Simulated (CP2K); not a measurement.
# AlNi (Pm-3m) in CP2K: further runs

Runs on AlNi. Level: PBEsol. Tasks: single point.

Everything below comes from runs of CP2K 2026.2. Logs are shortened: lines on timing, memory, paths and dates and some standing lists are left out, and cuts for length are marked.

## Step 1: The structure

The structure is cubic, space group Pm-3m (No. 221). The conventional cell has a = 2.881 Å, b = 2.881 Å, c = 2.881 Å, α = 90.00°, β = 90.00°, γ = 90.00°. Ni (site symmetry m-3m) is surrounded by 8 Al at 2.50 Å. Around Al (site symmetry m-3m) lie 8 Ni at 2.50 Å.

## Step 2: Single point, PBEsol, collinear spin, ferromagnetic start

Input file alni_scf.inp:

```
&GLOBAL
  PROJECT alni_scf
  RUN_TYPE ENERGY_FORCE
  PRINT_LEVEL LOW
&END GLOBAL
&FORCE_EVAL
  METHOD QS
  STRESS_TENSOR ANALYTICAL
  &DFT
    BASIS_SET_FILE_NAME BASIS_MOLOPT
    BASIS_SET_FILE_NAME BASIS_MOLOPT_UZH
    POTENTIAL_FILE_NAME GTH_POTENTIALS
    UKS T
    MULTIPLICITY 3
    &MGRID
      CUTOFF 600
      REL_CUTOFF 60
      NGRIDS 4
    &END MGRID
    &QS
      METHOD GPW
      EPS_DEFAULT 1.0E-9
    &END QS
    &KPOINTS
      SCHEME MONKHORST-PACK 4 7 7
      GAMMA_CENTERED T
      SYMMETRY T
      SYMMETRY_BACKEND SPGLIB
    &END KPOINTS
    &SCF
      SCF_GUESS ATOMIC
      EPS_SCF 1.0E-6
      MAX_SCF 150
      ADDED_MOS 20 22
      CHOLESKY OFF
      EPS_EIGVAL 1.0E-7
      &DIAGONALIZATION ON
        ALGORITHM STANDARD
      &END DIAGONALIZATION
      &MIXING ON
        METHOD PULAY_MIXING
        ALPHA 0.4
        BETA 1.5
        NBUFFER 6
      &END MIXING
      &SMEAR ON
        METHOD FERMI_DIRAC
        ELECTRONIC_TEMPERATURE [K] 580.226
      &END SMEAR
    &END SCF
    &XC
      &XC_FUNCTIONAL
        &PBE
          PARAMETRIZATION PBESOL
        &END PBE
      &END XC_FUNCTIONAL
    &END XC
    &PRINT
      &KPOINTS ON
      &END KPOINTS
      &MULLIKEN ON
      &END MULLIKEN
      &MO ON
        ENERGIES T
        OCCUPATION_NUMBERS T
        &EACH
          QS_SCF 0
        &END EACH
        ADD_LAST NUMERIC
      &END MO
    &END PRINT
  &END DFT
  &SUBSYS
    &CELL
      A 5.7620000000 0.0000000000 0.0000000000
      B 0.0000000000 2.8810000000 0.0000000000
      C 0.0000000000 0.0000000000 2.8810000000
      PERIODIC XYZ
    &END CELL
    &COORD
      Ni  1.4405000000 1.4405000000 1.4405000000
      Ni  4.3215000000 1.4405000000 1.4405000000
      Al  0.0000000000 0.0000000000 0.0000000000
      Al  2.8810000000 0.0000000000 0.0000000000
    &END COORD
    &KIND Ni
      BASIS_SET DZVP-MOLOPT-SR-GTH-q18
      POTENTIAL GTH-PBE-q18
      MAGNETIZATION 1.0
    &END KIND
    &KIND Al
      BASIS_SET DZVP-MOLOPT-PBE-GTH-q3
      POTENTIAL GTH-PBE-q3
      POTENTIAL_FILE_NAME POTENTIAL_UZH
    &END KIND
    &PRINT
      &ATOMIC_COORDINATES ON
      &END ATOMIC_COORDINATES
      &CELL ON
      &END CELL
    &END PRINT
  &END SUBSYS
  &PRINT
    &FORCES ON
    &END FORCES
    &STRESS_TENSOR ON
    &END STRESS_TENSOR
  &END PRINT
&END FORCE_EVAL
```

Potentials or basis: GTH_POTENTIALS Ni GTH-PBE-q18; POTENTIAL_UZH Al GTH-PBE-q3; DZVP-MOLOPT-SR-GTH, DZVP-MOLOPT-PBE-GTH basis.

Command:

```
$ OMP_NUM_THREADS=1 cp2k.psmp -i alni_scf.inp -o alni_scf.out
```

alni_scf.out:

```text

 CP2K| version string:                                       CP2K version 2026.2
 CP2K| Input file name                                              alni_scf.inp

 GLOBAL| Force Environment number                                              1
 GLOBAL| Basis set file name                                        BASIS_MOLOPT
 GLOBAL| Potential file name                                      GTH_POTENTIALS
 GLOBAL| MM Potential file name                                     MM_POTENTIAL
 GLOBAL| Coordinate file name                                      __STD_INPUT__
 GLOBAL| Method name                                                        CP2K
 GLOBAL| Project name                                                   alni_scf
 GLOBAL| Run type                                                   ENERGY_FORCE
 GLOBAL| FFT library                                                       FFTW3
 GLOBAL| Diagonalization library                                       ScaLAPACK
 GLOBAL| Cholesky decomposition library                                ScaLAPACK
 GLOBAL| DGEMM library                                                      BLAS
 GLOBAL| Direct generalized diagonalization requested                          F
 GLOBAL| Matrix multiplication library                                 ScaLAPACK
 GLOBAL| Global print level                                                  LOW
 GLOBAL| Total number of message passing processes                             1
 GLOBAL| Number of threads for this process                                    1
 GLOBAL| CPU model name                                                  UNKNOWN

 CELL| Volume [angstrom^3]:                                            47.825528
 CELL| Vector a [angstrom]:       5.762     0.000     0.000   |a| =     5.762000
 CELL| Vector b [angstrom]:       0.000     2.881     0.000   |b| =     2.881000
 CELL| Vector c [angstrom]:       0.000     0.000     2.881   |c| =     2.881000
 CELL| Angle (b,c), alpha [degree]:                                    90.000000
 CELL| Angle (a,c), beta  [degree]:                                    90.000000
 CELL| Angle (a,b), gamma [degree]:                                    90.000000
 CELL| Numerically orthorhombic:                                             YES
 CELL| Periodicity                                                           XYZ

 CELL_REF| Volume [angstrom^3]:                                        47.825528
 CELL_REF| Vector a [angstrom     5.762     0.000     0.000   |a| =     5.762000
 CELL_REF| Vector b [angstrom     0.000     2.881     0.000   |b| =     2.881000
 CELL_REF| Vector c [angstrom     0.000     0.000     2.881   |c| =     2.881000
 CELL_REF| Angle (b,c), alpha [degree]:                                90.000000
 CELL_REF| Angle (a,c), beta  [degree]:                                90.000000
 CELL_REF| Angle (a,b), gamma [degree]:                                90.000000
 CELL_REF| Numerically orthorhombic:                                         YES
 CELL_REF| Periodicity                                                       XYZ

[... 8 lines left out ...]
 TOTAL NUMBERS AND MAXIMUM NUMBERS

  Total number of            - Atomic kinds:                                   2
                             - Atoms:                                          4
                             - Shell sets:                                     4
                             - Shells:                                        26
                             - Primitive Cartesian functions:                 20
                             - Cartesian basis functions:                     90
                             - Spherical basis functions:                     78

  Maximum angular momentum of- Orbital basis functions:                        3
                             - Local part of the GTH pseudopotential:          2
                             - Non-local part of the GTH pseudopotential:      3

 MODULE QUICKSTEP: ATOMIC COORDINATES IN ANGSTROM

   Atom Kind Element         X             Y             Z       Z(eff)     Mass
      1    1 Ni   28      1.440500      1.440500      1.440500  18.0000  58.6934
      2    1 Ni   28      4.321500      1.440500      1.440500  18.0000  58.6934
      3    2 Al   13      0.000000      0.000000      0.000000   3.0000  26.9815
      4    2 Al   13      2.881000      0.000000      0.000000   3.0000  26.9815

 SCF PARAMETERS         Density guess:                                    ATOMIC
                        --------------------------------------------------------
                        max_scf:                                             150
                        max_scf_history:                                       0
                        max_diis:                                              4
[... 5 lines left out ...]
                        --------------------------------------------------------
                        level_shift [a.u.]:                             0.000000
                        added MOs                                        20   22
                        --------------------------------------------------------
                        Mixing method:                              PULAY_MIXING
[... 20 lines left out ...]
 BRILLOUIN| List of Kpoints [2 Pi/Bohr]                                       30
 BRILLOUIN| Number           Weight            X              Y              Z
 BRILLOUIN|     1           0.04082       -0.25000       -0.42857       -0.42857
 BRILLOUIN|     2           0.08163       -0.25000       -0.42857       -0.28571
 BRILLOUIN|     3           0.08163       -0.25000       -0.42857       -0.14286
 BRILLOUIN|     4           0.04082       -0.25000       -0.42857        0.00000
 BRILLOUIN|     5           0.04082       -0.25000       -0.28571       -0.28571
 BRILLOUIN|     6           0.08163       -0.25000       -0.28571       -0.14286
[... 22 lines left out ...]
 BRILLOUIN|    29           0.02041        0.50000       -0.14286        0.00000
 BRILLOUIN|    30           0.00510        0.50000        0.00000        0.00000
 *******************************************************************************

 Extrapolation method: initial_guess

 Spin 1

 Number of electrons:                                                         22
 Number of occupied orbitals:                                                 22
 Number of molecular orbitals:                                                42

 Spin 2

 Number of electrons:                                                         20
 Number of occupied orbitals:                                                 20
 Number of molecular orbitals:                                                42

 Number of orbital functions:                                                 78
 Number of independent orbital functions:                                     78

 SCF WAVEFUNCTION OPTIMIZATION

  Step     Update method      Time    Convergence         Total energy    Change
  ------------------------------------------------------------------------------
     1 NoMix/Diag. 0.40E+00    4.6     0.95910725      -343.5601226318 -3.44E+02
     2 Pulay/Diag. 0.40E+00    5.3     0.10937229      -336.7272453954  6.83E+00
     3 Pulay/Diag. 0.40E+00    5.3     0.03605749      -346.1295074610 -9.40E+00
     4 Pulay/Diag. 0.40E+00    5.3     0.01738304      -343.6052113548  2.52E+00
     5 Pulay/Diag. 0.40E+00    5.3     0.02875926      -342.5380330039  1.07E+00
     6 Pulay/Diag. 0.40E+00    5.4     0.01073441      -342.4227389591  1.15E-01
     7 Pulay/Diag. 0.40E+00    5.4     0.00193806      -342.4448630558 -2.21E-02
     8 Pulay/Diag. 0.40E+00    5.4     0.00191886      -342.4300124980  1.49E-02
     9 Pulay/Diag. 0.40E+00    5.4     0.00011090      -342.4314231839 -1.41E-03
    10 Pulay/Diag. 0.40E+00    5.4     0.00001266      -342.4326297961 -1.21E-03
    11 Pulay/Diag. 0.40E+00    5.3     0.00000712      -342.4324585703  1.71E-04
    12 Pulay/Diag. 0.40E+00    5.3     0.00000151      -342.4324770513 -1.85E-05
    13 Pulay/Diag. 0.40E+00    5.3     0.00000107      -342.4324705778  6.47E-06
    14 Pulay/Diag. 0.40E+00    5.3     0.00000031      -342.4324622027  8.38E-06

  *** SCF run converged in    14 steps ***

  Electronic density on regular grids:        -41.9999999908        0.0000000092
  Core density on regular grids:               41.9999999777       -0.0000000223
  Total charge density on r-space grids:       -0.0000000130
  Total charge density g-space grids:          -0.0000000130

  Overlap energy of the core charge distribution:               0.00000000000002
  Self energy of the core charge distribution:               -533.56190551162342
  Core Hamiltonian energy:                                    148.41002900152264
  Hartree energy:                                              77.89310756379173
  Exchange-correlation energy:                                -35.17322768518900
  Electronic entropic energy:                                  -0.00046557137695
  Fermi energy:                                                 0.39931357128528

  Total energy:                                              -342.43246220266491
  Total energy (extrapolated to T->0):                       -342.43222941697644

 MO| ALPHA EIGENVALUES AND OCCUPATION NUMBERS FOR K POINT 1
 MO|
 MO|  Index      Eigenvalue [a.u.]        Eigenvalue [eV]             Occupation
 MO|      1              -3.485211             -94.837416               1.000000
 MO|      2              -3.485179             -94.836554               1.000000
 MO|      3              -1.893690             -51.529934               1.000000
 MO|      4              -1.893688             -51.529880               1.000000
 MO|      5              -1.893632             -51.528359               1.000000
 MO|      6              -1.893631             -51.528318               1.000000
[... 658 lines left out ...]
 MO|     41               1.256203              34.183022               0.000000
 MO|     42               1.298333              35.329448               0.000000
 MO| Sum:                                                              20.974796
 MO| E(Fermi):            0.399314 a.u.         10.865875 eV

 [... the levels of further k-points ...]

  Integrated spin density:                                          0.0000000894
  Integrated absolute spin density:                                 0.0000008995

 !-----------------------------------------------------------------------------!
                     Mulliken Population Analysis

 #  Atom  Element  Kind  Atomic population (alpha,beta) Net charge  Spin moment
       1     Ni       1         9.559084     9.559083    -1.118167     0.000001
       2     Ni       1         9.559084     9.559083    -1.118167     0.000001
       3     Al       2         0.940938     0.940939     1.118123    -0.000001
       4     Al       2         0.940894     0.940894     1.118212    -0.000000
 # Total charge and spin       21.000000    21.000000    -0.000000     0.000000

 !-----------------------------------------------------------------------------!

 ENERGY| Total FORCE_EVAL ( QS ) energy [hartree]           -342.432463513267578

 FORCES| Atomic forces [hartree/bohr]
 FORCES|   Atom     x               y               z               |f|
 FORCES|      1  1.50138065E-07  1.03844326E-13  2.64147086E-13   1.50138065E-07
 FORCES|      2 -1.50138488E-07 -8.70384509E-13 -8.44289903E-13   1.50138488E-07
 FORCES|      3 -1.39372567E-10  2.41508686E-11  2.40503658E-11   1.43479605E-10
 FORCES|      4  1.41249755E-10  2.41537265E-11  2.40502813E-11   1.45304205E-10
 FORCES| Sum     1.45429112E-12  4.75380549E-11  4.75205043E-11
 FORCES| Total atomic force                                       6.72322836E-11

 STRESS| Analytical stress tensor [bar]
 STRESS|                        x                   y                   z
 STRESS|      x       -7.05952452255E+03   5.59930390095E-06   5.86125868092E-06
 STRESS|      y        5.59930390095E-06  -2.31012809807E+04   5.99951256060E-05
 STRESS|      z        5.86125868092E-06   5.99951256060E-05  -2.31012552358E+04
 STRESS| 1/3 Trace                                            -1.77540202463E+04
 STRESS| Determinant                                          -3.76744648537E+12

 STRESS| Eigenvectors and eigenvalues of the analytical stress tensor [bar]
 STRESS|                        1                   2                   3
 STRESS| Eigenvalues  -2.31012809809E+04  -2.31012552356E+04  -7.05952452255E+03
 STRESS|      x          -0.000000000348     -0.000000000366      1.000000000000
 STRESS|      y           0.999997284743      0.002330344642      0.000000000349
 STRESS|      z          -0.002330344642      0.999997284743      0.000000000365
```

Run time: 89 s. Hardware: 1 thread of Arm Neoverse V2, shared host; peak memory 0.48 GiB.

What came out:

```yaml
Free_energy: -9318.0612 eV
Pressure: -1.8 GPa
Net_moment: 0.00 μB per cell
Absolute_moment: 0.00 μB per cell
Mulliken_charges: Ni -1.12; Al +1.12 e
```

Caveat: Mulliken charges move with the basis; the potentials were made for another functional, which shifts forces and pressure; the basis of atomic orbitals isn't converged, which shifts pressures, moduli and gaps.

## Step 3: Single point, PBEsol, collinear spin, ferromagnetic start

alni_scf.inp, as its differences from that of step 2:

```diff
@@ -13,3 +13,3 @@
     UKS T
-    MULTIPLICITY 3
+    MULTIPLICITY 7
     &MGRID
@@ -33,3 +33,3 @@
       MAX_SCF 150
-      ADDED_MOS 20 22
+      ADDED_MOS 20 26
       CHOLESKY OFF
@@ -88,3 +88,3 @@
       POTENTIAL GTH-PBE-q18
-      MAGNETIZATION 1.0
+      MAGNETIZATION 2.5
     &END KIND
```

Potentials or basis: GTH_POTENTIALS Ni GTH-PBE-q18; POTENTIAL_UZH Al GTH-PBE-q3; DZVP-MOLOPT-SR-GTH, DZVP-MOLOPT-PBE-GTH basis.

Command:

```
$ OMP_NUM_THREADS=1 cp2k.psmp -i alni_scf.inp -o alni_scf.out
```

alni_scf.out:

```text

 CP2K| version string:                                       CP2K version 2026.2
 CP2K| Input file name                                              alni_scf.inp

 GLOBAL| Force Environment number                                              1
 GLOBAL| Basis set file name                                        BASIS_MOLOPT
 GLOBAL| Potential file name                                      GTH_POTENTIALS
 GLOBAL| MM Potential file name                                     MM_POTENTIAL
 GLOBAL| Coordinate file name                                      __STD_INPUT__
 GLOBAL| Method name                                                        CP2K
 GLOBAL| Project name                                                   alni_scf
 GLOBAL| Run type                                                   ENERGY_FORCE
 GLOBAL| FFT library                                                       FFTW3
 GLOBAL| Diagonalization library                                       ScaLAPACK
 GLOBAL| Cholesky decomposition library                                ScaLAPACK
 GLOBAL| DGEMM library                                                      BLAS
 GLOBAL| Direct generalized diagonalization requested                          F
 GLOBAL| Matrix multiplication library                                 ScaLAPACK
 GLOBAL| Global print level                                                  LOW
 GLOBAL| Total number of message passing processes                             1
 GLOBAL| Number of threads for this process                                    1
 GLOBAL| CPU model name                                                  UNKNOWN

 CELL| Volume [angstrom^3]:                                            47.825528
[... 874 lines left out ...]
 MO| Band gap:            0.004206 a.u.          0.114461 eV

 [... the levels of further k-points ...]

  Integrated spin density:                                          0.0000000559
  Integrated absolute spin density:                                 0.0000005848

 !-----------------------------------------------------------------------------!
                     Mulliken Population Analysis

 #  Atom  Element  Kind  Atomic population (alpha,beta) Net charge  Spin moment
       1     Ni       1         9.559084     9.559083    -1.118167     0.000000
       2     Ni       1         9.559084     9.559083    -1.118167     0.000000
       3     Al       2         0.940938     0.940939     1.118123    -0.000000
       4     Al       2         0.940894     0.940894     1.118212    -0.000000
 # Total charge and spin       21.000000    21.000000     0.000000     0.000000

 !-----------------------------------------------------------------------------!

 ENERGY| Total FORCE_EVAL ( QS ) energy [hartree]           -342.432463513274229

 FORCES| Atomic forces [hartree/bohr]
 FORCES|   Atom     x               y               z               |f|
 FORCES|      1  1.50133016E-07  8.23507295E-14  2.31634549E-13   1.50133016E-07
 FORCES|      2 -1.50133481E-07 -8.80288699E-13 -8.26588457E-13   1.50133481E-07
 FORCES|      3 -6.47315826E-10  2.41524042E-11  2.40462457E-11   6.48212418E-10
 FORCES|      4  6.49239043E-10  2.41547788E-11  2.40474070E-11   6.50133114E-10
 FORCES| Sum     1.45873392E-12  4.75092450E-11  4.74986988E-11
 FORCES| Total atomic force                                       6.71965970E-11

 STRESS| Analytical stress tensor [bar]
 STRESS|                        x                   y                   z
 STRESS|      x       -7.05956047202E+03   5.60007792995E-06   5.85991993728E-06
 STRESS|      y        5.60007792995E-06  -2.31012816359E+04   5.99964304282E-05
 STRESS|      z        5.85991993728E-06   5.99964304282E-05  -2.31012558907E+04
 STRESS| 1/3 Trace                                            -1.77540326662E+04
 STRESS| Determinant                                          -3.76746588413E+12

 STRESS| Eigenvectors and eigenvalues of the analytical stress tensor [bar]
 STRESS|                        1                   2                   3
 STRESS| Eigenvalues  -2.31012816360E+04  -2.31012558906E+04  -7.05956047202E+03
 STRESS|      x          -0.000000000348     -0.000000000366      1.000000000000
 STRESS|      y           0.999997284669      0.002330376562      0.000000000349
 STRESS|      z          -0.002330376562      0.999997284669      0.000000000365
```

Run time: 89 s. Hardware: 1 thread of Arm Neoverse V2, shared host; peak memory 0.48 GiB.

What came out:

* Free energy: -9318.0612 eV
* Pressure: -1.8 GPa
* Net moment: 0.00 μB per cell
* Absolute moment: 0.00 μB per cell
* Mulliken charges: Ni -1.12; Al +1.12 e

Caveat: the starting moments collapsed, and a magnetic state may lie lower; Mulliken charges move with the basis; the potentials were made for another functional, which shifts forces and pressure; the basis of atomic orbitals isn't converged, which shifts pressures, moduli and gaps.

[end of part 1 of 2]
